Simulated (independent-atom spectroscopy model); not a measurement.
Calculated for a thin film: kinematic factor at the mean atomic weight, Rutherford cross section in the laboratory frame with L'Ecuyer screening, area = atoms × cross section. Energy loss, isotope splitting and nuclear resonances are left out, resolution is ideal, and atoms about as light as the ion give no peak. Conditions: 2 MeV ⁴He ions, scattering angle 170°.

Problem. Which composition gives this spectrum?

```tsv
energy (keV)	relative intensity
147	4.3
725	89.9
1131	100.0
```

In this model the signal per atom, relative to the largest, is 0.0215 for the peak at 147, 0.300 for the peak at 725, 1.00 for the peak at 1131.

A. Li₂SiO₃
B. Li₄SiO₄
C. Li₂Si₂O₅
D. Li₈SiO₆

Solution. A. Assignments: 147 Li, 725 O, 1131 Si. Intensity over signal per atom gives Li 4.3/0.0215 ≈ 200, O 89.9/0.300 ≈ 300, Si 100.0/1.00 ≈ 100, in the ratio 2 : 3 : 1.
